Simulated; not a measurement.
**ZnGaAsSe: input, output and frames of a trajectory**

All numbers below come from DFT PBE, scalar-relativistic, plane waves, PAW. The runs took a 420 eV cutoff, a shifted (0.5, 0.5, 0.5 steps) 2×2×2 mesh and Fermi–Dirac smearing (0.22 eV). The mesh is coarse. No spin polarisation.

16 atoms, starting at 1.10 times the perfect crystal's volume (space group R3m, the cell as given, not relaxed at this level); constant energy, velocities drawn at 2600 K, fixed cell; 15 steps of 3 fs. The run is short and not equilibrated.

Self-consistency was reached.

It took 3.5 min on 4 threads of Arm Neoverse N1, with other jobs on the host, peak memory 1.6 GiB.

Command:
```bash
dft run input.yaml --threads 4 --pin off --max-ram 5120MiB --backend cpu --events-out ev --progress --plain --runs-dir out
```

Input:
```yaml
crystal:
  lattice:
    - [4.1885458762, -7.2547742674, 0.0]
    - [8.3770917524, 0.0, 0.0]
    - [4.1885458762, -2.4182580891, 6.8549986504]
  atoms:
    - { symbol: Zn, position: [0.498127, 0.998127, 0.005619] }
    - { symbol: Zn, position: [0.998127, 0.998127, 0.005619] }
    - { symbol: Zn, position: [0.498127, 0.498127, 0.005619] }
    - { symbol: Zn, position: [0.998127, 0.498127, 0.005619] }
    - { symbol: Ga, position: [0.001602, 0.501602, 0.495194] }
    - { symbol: Ga, position: [0.501602, 0.501602, 0.495194] }
    - { symbol: Ga, position: [0.001602, 0.001602, 0.495194] }
    - { symbol: Ga, position: [0.501602, 0.001602, 0.495194] }
    - { symbol: As, position: [0.374544, 0.874544, 0.376368] }
    - { symbol: As, position: [0.874544, 0.874544, 0.376368] }
    - { symbol: As, position: [0.374544, 0.374544, 0.376368] }
    - { symbol: As, position: [0.874544, 0.374544, 0.376368] }
    - { symbol: Se, position: [0.875726, 0.375726, 0.872822] }
    - { symbol: Se, position: [0.375726, 0.375726, 0.872822] }
    - { symbol: Se, position: [0.875726, 0.875726, 0.872822] }
    - { symbol: Se, position: [0.375726, 0.875726, 0.872822] }
basis:
  ecutwfc: 420
kpoints:
  mp_grid: { grid: [2, 2, 2], shift: [0.5, 0.5, 0.5] }
hamiltonian:
  xc: pbe
scf:
  occupations: { method: fermi_dirac, width: 0.2241 }
  lower_state_search: "off"
  convergence: { dr2_threshold: 1.0e-07 }
output:
  forces: true
  stress: true
md:
  timestep: 3.0
  n_steps: 15
  ensemble: nve
  temperature: 2600.0
  initial_velocities: maxwell_boltzmann
  seed: 32846
```

Output (its end):
```
...
SCF converged after 7 iterations
Free energy (F): -69713.880421 eV
Harris-Foulkes:  -69713.880421 eV  (|F-HF|=9.08e-9)
Internal energy: -69713.689683 eV  (E = F + TS)
E sigma→0 (E₀):  -69713.785052 eV
Entropy (-TS):   -0.190738 eV (-11.921 meV/atom)
Fermi energy:    6.427222 eV
--- Per-component energies (eV) ---
  E_band       = -3122.482234
  E_kinetic    = 1858.965361
  E_local      = -35229.811346  (includes V_loc(G=0)·N_el)
  E_nonlocal   = -909.980439
  E_hartree    = 16863.395499
  E_xc         = -1549.058243
  E_vxc        = -1135.994351  (∫ρ·V_xc dr)
  E_paw        = -30254.834902  (= ΣΔE_a)
  E_vpaw       = -1432.458381  (= ΣTr[D̂ρ^β])
  E_aug_tail   = -0.004236  (compensation charges beyond the density's cutoff)
  E_ewald      = -20492.361377
  E_smearing   = -0.190738  (= −TS)
  E_closure    = 0.000000  (closes the sum)
  Σ components = -69713.880421   (vs F -69713.880421, Δ=0.00e0)
--- Forces (eV/Å), atoms counted from 1 ---
  atom   1  Zn     0.40137077    -0.57467882    -0.12751805
  atom   2  Zn    -1.05820255    -0.75704480     0.57168307
  atom   3  Zn    -0.24118986     0.67732037    -1.52185262
  atom   4  Zn    -1.42483154    -0.88776520     0.85596771
  atom   5  Ga    -0.72103776    -0.14289500    -2.82164666
  atom   6  Ga     0.64123257     0.02885018     0.49154169
  atom   7  Ga    -0.54386689    -1.49499836     0.42033152
  atom   8  Ga    -0.00224928     1.81989982     0.32190273
  atom   9  As     0.32853091     0.48578942     0.39242500
  atom  10  As    -0.23114607    -1.49128914    -1.34442428
  atom  11  As    -0.93526123     0.63137261     1.88303133
  atom  12  As     1.64192863     0.00818037    -0.57602157
  atom  13  Se     0.06011564    -0.19695735     2.27086289
  atom  14  Se     1.20251249     0.09492588     0.03972813
  atom  15  Se     1.78550021     0.79590337    -0.75150101
  atom  16  Se    -0.90340857     1.00332936    -0.10452208
  max |Σ_I F_I| component: 5.73e-5 eV/Å
--- Stress (GPa, compression-positive) ---
       -2.559177       0.810207      -0.523158
        0.810207      -1.982735       0.814171
       -0.523157       0.814171      -0.029851
  P = ⅓ Tr σ = -1.5239 GPa (-15.239 kbar)
--- MD trajectory: 15 steps, t = 0.0 → 45.0 fs ---
  final state: T = 1135.9 K   F+E_penalty+E_count = -69713.88042055 eV   E_kin = 2.202396 eV
  conserved energy: peak-to-peak 9.273e-3 eV (5.796e-4 eV/atom) over 45.0 fs
```

Frames along the run (Å, eV/Å; dE is the potential energy from the first frame):

```xyz
16
Lattice="4.189 -7.255 0.000 8.377 0.000 0.000 4.189 -2.418 6.855" Properties=species:S:1:pos:R:3:forces:R:3 pbc="T T T" time_fs=0.00 dE_eV=0.0000 T_K=2600
Zn   10.471   -3.627    0.039   -0.026    0.015    0.038
Zn   12.566   -7.255    0.039   -0.026    0.015    0.038
Zn    6.283   -3.627    0.039   -0.026    0.015    0.038
Zn    8.377   -7.255    0.039   -0.026    0.015    0.038
Ga    6.283   -1.209    3.395    0.004   -0.002   -0.007
Ga    8.377   -4.837    3.395    0.004   -0.002   -0.007
Ga    2.094   -1.209    3.395    0.004   -0.002   -0.007
Ga    4.189   -4.837    3.395    0.004   -0.002   -0.007
As   10.471   -3.627    2.580   -0.013    0.007    0.002
As   12.566   -7.255    2.580   -0.013    0.007    0.002
As    6.283   -3.627    2.580   -0.013    0.007    0.002
As    8.377   -7.255    2.580   -0.013    0.007    0.002
Se   10.471   -8.464    5.983    0.034   -0.020   -0.033
Se    8.377   -4.837    5.983    0.034   -0.020   -0.033
Se   14.660   -8.464    5.983    0.034   -0.020   -0.033
Se   12.566   -4.837    5.983    0.034   -0.020   -0.033
16
Lattice="4.189 -7.255 0.000 8.377 0.000 0.000 4.189 -2.418 6.855" Properties=species:S:1:pos:R:3:forces:R:3 pbc="T T T" time_fs=3.00 dE_eV=0.0328 T_K=2583
Zn   10.457   -3.599    0.060    0.002   -0.122   -0.014
Zn   12.589   -7.239    0.015   -0.101   -0.084    0.103
Zn    6.265   -3.644    0.052   -0.021    0.104   -0.124
Zn    8.408   -7.226    0.052   -0.115   -0.140    0.038
Ga    6.302   -1.203    3.419   -0.100   -0.018   -0.261
Ga    8.361   -4.841    3.394    0.064   -0.010    0.029
Ga    2.093   -1.192    3.388   -0.087   -0.192    0.035
Ga    4.196   -4.852    3.393    0.008    0.203    0.005
As   10.463   -3.637    2.586    0.036    0.077    0.061
As   12.569   -7.234    2.584   -0.022   -0.172   -0.156
As    6.295   -3.630    2.556   -0.144    0.072    0.226
As    8.360   -7.256    2.593    0.205    0.010   -0.045
Se   10.486   -8.461    5.961    0.021   -0.050    0.145
Se    8.350   -4.843    5.983    0.137    0.036   -0.007
Se   14.651   -8.493    5.978    0.163    0.179   -0.018
Se   12.571   -4.859    5.979   -0.048    0.106   -0.015
16
Lattice="4.189 -7.255 0.000 8.377 0.000 0.000 4.189 -2.418 6.855" Properties=species:S:1:pos:R:3:forces:R:3 pbc="T T T" time_fs=6.00 dE_eV=0.1367 T_K=2530
Zn   10.442   -3.572    0.082    0.037   -0.225   -0.050
Zn   12.612   -7.223   -0.009   -0.180   -0.175    0.162
Zn    6.247   -3.661    0.065   -0.020    0.188   -0.305
Zn    8.439   -7.197    0.065   -0.237   -0.296    0.067
Ga    6.320   -1.198    3.443   -0.192   -0.032   -0.551
Ga    8.345   -4.845    3.393    0.123   -0.018    0.066
Ga    2.091   -1.175    3.381   -0.189   -0.377    0.082
Ga    4.203   -4.868    3.392    0.012    0.428    0.029
As   10.454   -3.647    2.591    0.083    0.139    0.116
As   12.573   -7.213    2.587   -0.033   -0.375   -0.311
As    6.307   -3.632    2.532   -0.268    0.135    0.467
As    8.343   -7.257    2.606    0.423    0.026   -0.105
Se   10.500   -8.459    5.938    0.010   -0.078    0.361
Se    8.324   -4.850    5.983    0.240    0.080    0.011
Se   14.641   -8.522    5.973    0.324    0.354   -0.035
Se   12.576   -4.882    5.974   -0.134    0.227   -0.006
16
Lattice="4.189 -7.255 0.000 8.377 0.000 0.000 4.189 -2.418 6.855" Properties=species:S:1:pos:R:3:forces:R:3 pbc="T T T" time_fs=9.00 dE_eV=0.3097 T_K=2440
Zn   10.428   -3.544    0.103    0.078   -0.304   -0.072
Zn   12.635   -7.207   -0.033   -0.263   -0.259    0.217
Zn    6.230   -3.678    0.078   -0.025    0.263   -0.503
Zn    8.470   -7.169    0.079   -0.393   -0.452    0.127
Ga    6.338   -1.192    3.466   -0.271   -0.043   -0.875
Ga    8.329   -4.849    3.392    0.182   -0.027    0.105
Ga    2.090   -1.158    3.375   -0.301   -0.554    0.133
Ga    4.210   -4.883    3.391    0.015    0.670    0.064
As   10.446   -3.656    2.597    0.128    0.194    0.167
As   12.577   -7.192    2.590   -0.048   -0.599   -0.463
As    6.319   -3.634    2.509   -0.382    0.195    0.722
As    8.327   -7.258    2.618    0.641    0.051   -0.174
Se   10.515   -8.456    5.916    0.001   -0.103    0.617
Se    8.297   -4.857    5.983    0.342    0.112    0.024
Se   14.633   -8.551    5.968    0.521    0.512   -0.082
Se   12.582   -4.905    5.970   -0.224    0.344   -0.007
16
Lattice="4.189 -7.255 0.000 8.377 0.000 0.000 4.189 -2.418 6.855" Properties=species:S:1:pos:R:3:forces:R:3 pbc="T T T" time_fs=15.00 dE_eV=0.8395 T_K=2168
Zn   10.400   -3.490    0.146    0.175   -0.412   -0.087
Zn   12.679   -7.176   -0.079   -0.431   -0.404    0.311
Zn    6.194   -3.710    0.102   -0.054    0.389   -0.932
Zn    8.529   -7.114    0.106   -0.802   -0.757    0.342
Ga    6.374   -1.181    3.509   -0.395   -0.056   -1.616
Ga    8.297   -4.857    3.391    0.292   -0.044    0.184
Ga    2.085   -1.127    3.362   -0.538   -0.881    0.237
Ga    4.224   -4.910    3.388    0.021    1.190    0.167
As   10.429   -3.674    2.609    0.205    0.283    0.256
As   12.584   -7.154    2.595   -0.086   -1.091   -0.756
As    6.340   -3.637    2.465   -0.571    0.306    1.250
As    8.297   -7.261    2.643    1.062    0.122   -0.331
Se   10.544   -8.452    5.874   -0.013   -0.143    1.239
Se    8.246   -4.870    5.983    0.537    0.147    0.034
Se   14.617   -8.606    5.958    1.007    0.791   -0.267
Se   12.591   -4.949    5.961   -0.410    0.559   -0.031
16
Lattice="4.189 -7.255 0.000 8.377 0.000 0.000 4.189 -2.418 6.855" Properties=species:S:1:pos:R:3:forces:R:3 pbc="T T T" time_fs=18.00 dE_eV=1.1740 T_K=1996
Zn   10.386   -3.464    0.167    0.228   -0.450   -0.083
Zn   12.700   -7.162   -0.101   -0.515   -0.466    0.353
Zn    6.176   -3.725    0.112   -0.077    0.440   -1.149
Zn    8.557   -7.088    0.121   -1.040   -0.897    0.492
Ga    6.391   -1.176    3.528   -0.441   -0.057   -2.016
Ga    8.282   -4.861    3.391    0.342   -0.051    0.223
Ga    2.081   -1.113    3.356   -0.652   -1.025    0.286
Ga    4.231   -4.922    3.388    0.024    1.451    0.230
As   10.422   -3.683    2.616    0.237    0.319    0.294
As   12.588   -7.136    2.596   -0.108   -1.341   -0.894
As    6.350   -3.639    2.445   -0.645    0.358    1.506
As    8.284   -7.261    2.655    1.256    0.161   -0.412
Se   10.558   -8.450    5.855   -0.017   -0.159    1.588
Se    8.221   -4.877    5.983    0.629    0.153    0.033
Se   14.611   -8.632    5.952    1.282    0.910   -0.398
Se   12.595   -4.970    5.957   -0.503    0.654   -0.052
16
Lattice="4.189 -7.255 0.000 8.377 0.000 0.000 4.189 -2.418 6.855" Properties=species:S:1:pos:R:3:forces:R:3 pbc="T T T" time_fs=21.00 dE_eV=1.5320 T_K=1812
Zn   10.372   -3.439    0.188    0.279   -0.481   -0.076
Zn   12.721   -7.148   -0.123   -0.596   -0.521    0.391
Zn    6.158   -3.740    0.120   -0.106    0.482   -1.354
Zn    8.584   -7.063    0.136   -1.284   -1.021    0.659
Ga    6.408   -1.171    3.544   -0.479   -0.056   -2.413
Ga    8.267   -4.866    3.391    0.389   -0.057    0.261
Ga    2.077   -1.101    3.351   -0.754   -1.153    0.331
Ga    4.238   -4.932    3.387    0.027    1.697    0.295
As   10.414   -3.691    2.622    0.265    0.350    0.326
As   12.591   -7.121    2.596   -0.132   -1.577   -1.024
As    6.360   -3.639    2.427   -0.705    0.407    1.742
As    8.272   -7.262    2.666    1.432    0.197   -0.488
Se   10.572   -8.448    5.838   -0.021   -0.172    1.940
Se    8.197   -4.883    5.983    0.716    0.153    0.031
Se   14.606   -8.658    5.946    1.560    1.012   -0.546
Se   12.599   -4.990    5.952   -0.593    0.740   -0.076
16
Lattice="4.189 -7.255 0.000 8.377 0.000 0.000 4.189 -2.418 6.855" Properties=species:S:1:pos:R:3:forces:R:3 pbc="T T T" time_fs=24.00 dE_eV=1.8908 T_K=1628
Zn   10.359   -3.414    0.209    0.327   -0.507   -0.066
Zn   12.741   -7.135   -0.145   -0.674   -0.570    0.426
Zn    6.140   -3.754    0.127   -0.137    0.516   -1.536
Zn    8.609   -7.040    0.151   -1.515   -1.121    0.831
Ga    6.423   -1.165    3.557   -0.510   -0.054   -2.784
Ga    8.253   -4.870    3.392    0.432   -0.059    0.299
Ga    2.072   -1.089    3.345   -0.837   -1.264    0.369
Ga    4.246   -4.939    3.387    0.029    1.915    0.356
As   10.407   -3.699    2.630    0.288    0.378    0.354
As   12.594   -7.106    2.594   -0.156   -1.784   -1.140
As    6.368   -3.640    2.411   -0.752    0.454    1.947
As    8.262   -7.263    2.677    1.584    0.225   -0.557
Se   10.587   -8.447    5.823   -0.022   -0.183    2.274
Se    8.173   -4.889    5.983    0.799    0.149    0.027
Se   14.603   -8.682    5.940    1.822    1.090   -0.699
Se   12.602   -5.010    5.947   -0.678    0.815   -0.100
16
Lattice="4.189 -7.255 0.000 8.377 0.000 0.000 4.189 -2.418 6.855" Properties=species:S:1:pos:R:3:forces:R:3 pbc="T T T" time_fs=27.00 dE_eV=2.2253 T_K=1456
Zn   10.346   -3.390    0.230    0.369   -0.528   -0.058
Zn   12.760   -7.123   -0.166   -0.747   -0.613    0.458
Zn    6.121   -3.767    0.132   -0.170    0.545   -1.684
Zn    8.632   -7.018    0.168   -1.712   -1.189    0.990
Ga    6.439   -1.160    3.567   -0.538   -0.052   -3.100
Ga    8.240   -4.874    3.392    0.472   -0.059    0.334
Ga    2.066   -1.080    3.341   -0.894   -1.356    0.400
Ga    4.253   -4.945    3.387    0.032    2.089    0.409
As   10.400   -3.707    2.637    0.306    0.401    0.377
As   12.597   -7.094    2.592   -0.180   -1.944   -1.240
As    6.376   -3.639    2.397   -0.789    0.497    2.109
As    8.254   -7.263    2.687    1.706    0.242   -0.614
Se   10.601   -8.445    5.810   -0.020   -0.192    2.560
Se    8.151   -4.895    5.983    0.876    0.142    0.023
Se   14.602   -8.705    5.932    2.044    1.138   -0.842
Se   12.604   -5.028    5.943   -0.754    0.878   -0.123
16
Lattice="4.189 -7.255 0.000 8.377 0.000 0.000 4.189 -2.418 6.855" Properties=species:S:1:pos:R:3:forces:R:3 pbc="T T T" time_fs=30.00 dE_eV=2.5114 T_K=1309
Zn   10.334   -3.366    0.250    0.403   -0.546   -0.052
Zn   12.778   -7.111   -0.186   -0.817   -0.650    0.486
Zn    6.103   -3.780    0.134   -0.201    0.570   -1.786
Zn    8.653   -6.998    0.187   -1.852   -1.221    1.119
Ga    6.453   -1.155    3.573   -0.564   -0.052   -3.334
Ga    8.226   -4.879    3.394    0.509   -0.054    0.368
Ga    2.059   -1.072    3.337   -0.920   -1.428    0.423
Ga    4.260   -4.947    3.388    0.033    2.207    0.446
As   10.393   -3.713    2.645    0.320    0.422    0.394
As   12.600   -7.085    2.588   -0.202   -2.045   -1.318
As    6.382   -3.639    2.386   -0.819    0.537    2.217
As    8.247   -7.263    2.696    1.793    0.244   -0.656
Se   10.615   -8.444    5.801   -0.015   -0.199    2.771
Se    8.129   -4.901    5.984    0.947    0.134    0.020
Se   14.603   -8.727    5.924    2.204    1.152   -0.957
Se   12.606   -5.046    5.938   -0.818    0.929   -0.141
16
Lattice="4.189 -7.255 0.000 8.377 0.000 0.000 4.189 -2.418 6.855" Properties=species:S:1:pos:R:3:forces:R:3 pbc="T T T" time_fs=36.00 dE_eV=2.8677 T_K=1126
Zn   10.311   -3.321    0.292    0.438   -0.569   -0.057
Zn   12.811   -7.091   -0.224   -0.938   -0.708    0.532
Zn    6.065   -3.803    0.132   -0.245    0.612   -1.830
Zn    8.687   -6.962    0.228   -1.903   -1.170    1.215
Ga    6.480   -1.145    3.572   -0.619   -0.068   -3.469
Ga    8.202   -4.888    3.397    0.573   -0.034    0.428
Ga    2.041   -1.061    3.330   -0.867   -1.510    0.444
Ga    4.275   -4.944    3.391    0.029    2.242    0.459
As   10.381   -3.726    2.663    0.334    0.455    0.411
As   12.605   -7.072    2.575   -0.235   -2.030   -1.401
As    6.393   -3.635    2.371   -0.868    0.598    2.253
As    8.241   -7.262    2.713    1.847    0.198   -0.685
Se   10.644   -8.442    5.790    0.008   -0.206    2.884
Se    8.089   -4.912    5.984    1.071    0.118    0.020
Se   14.612   -8.767    5.904    2.278    1.078   -1.046
Se   12.606   -5.078    5.928   -0.903    0.993   -0.156
16
Lattice="4.189 -7.255 0.000 8.377 0.000 0.000 4.189 -2.418 6.855" Properties=species:S:1:pos:R:3:forces:R:3 pbc="T T T" time_fs=39.00 dE_eV=2.9258 T_K=1096
Zn   10.300   -3.300    0.312    0.438   -0.574   -0.072
Zn   12.826   -7.082   -0.243   -0.988   -0.729    0.549
Zn    6.045   -3.813    0.127   -0.254    0.633   -1.771
Zn    8.700   -6.947    0.251   -1.806   -1.095    1.162
Ga    6.493   -1.140    3.565   -0.650   -0.086   -3.355
Ga    8.191   -4.893    3.400    0.599   -0.018    0.453
Ga    2.030   -1.059    3.327   -0.788   -1.521    0.443
Ga    4.282   -4.939    3.394    0.023    2.156    0.432
As   10.376   -3.731    2.672    0.335    0.468    0.410
As   12.607   -7.070    2.567   -0.242   -1.911   -1.404
As    6.396   -3.632    2.367   -0.891    0.618    2.179
As    8.241   -7.261    2.720    1.814    0.149   -0.670
Se   10.658   -8.442    5.790    0.025   -0.205    2.772
Se    8.071   -4.917    5.984    1.123    0.110    0.024
Se   14.621   -8.785    5.893    2.183    0.998   -1.003
Se   12.604   -5.093    5.922   -0.921    1.007   -0.149
16
Lattice="4.189 -7.255 0.000 8.377 0.000 0.000 4.189 -2.418 6.855" Properties=species:S:1:pos:R:3:forces:R:3 pbc="T T T" time_fs=42.00 dE_eV=2.9126 T_K=1102
Zn   10.290   -3.280    0.333    0.425   -0.576   -0.095
Zn   12.839   -7.074   -0.260   -1.028   -0.745    0.562
Zn    6.025   -3.823    0.120   -0.253    0.655   -1.665
Zn    8.711   -6.933    0.275   -1.641   -0.998    1.039
Ga    6.505   -1.135    3.553   -0.684   -0.111   -3.132
Ga    8.181   -4.898    3.403    0.622    0.003    0.474
Ga    2.019   -1.058    3.325   -0.678   -1.516    0.434
Ga    4.290   -4.930    3.397    0.013    2.012    0.385
As   10.371   -3.736    2.682    0.333    0.478    0.404
As   12.609   -7.069    2.556   -0.241   -1.727   -1.384
As    6.399   -3.629    2.366   -0.914    0.630    2.053
As    8.243   -7.260    2.726    1.744    0.085   -0.633
Se   10.673   -8.441    5.792    0.043   -0.202    2.559
Se    8.054   -4.922    5.984    1.167    0.102    0.030
Se   14.632   -8.803    5.880    2.013    0.900   -0.901
Se   12.602   -5.106    5.917   -0.921    1.010   -0.132
16
Lattice="4.189 -7.255 0.000 8.377 0.000 0.000 4.189 -2.418 6.855" Properties=species:S:1:pos:R:3:forces:R:3 pbc="T T T" time_fs=45.00 dE_eV=2.8450 T_K=1136
Zn   10.281   -3.260    0.353    0.401   -0.575   -0.128
Zn   12.851   -7.067   -0.277   -1.058   -0.757    0.572
Zn    6.005   -3.831    0.111   -0.241    0.677   -1.522
Zn    8.720   -6.920    0.301   -1.425   -0.888    0.856
Ga    6.515   -1.131    3.538   -0.721   -0.143   -2.822
Ga    8.171   -4.902    3.407    0.641    0.029    0.492
Ga    2.006   -1.060    3.324   -0.544   -1.495    0.420
Ga    4.297   -4.919    3.400   -0.002    1.820    0.322
As   10.366   -3.741    2.693    0.329    0.486    0.392
As   12.610   -7.071    2.544   -0.231   -1.491   -1.344
As    6.400   -3.625    2.368   -0.935    0.631    1.883
As    8.247   -7.259    2.731    1.642    0.008   -0.576
Se   10.687   -8.441    5.798    0.060   -0.197    2.271
Se    8.039   -4.927    5.985    1.203    0.095    0.040
Se   14.645   -8.819    5.866    1.786    0.796   -0.752
Se   12.598   -5.119    5.911   -0.903    1.003   -0.105
```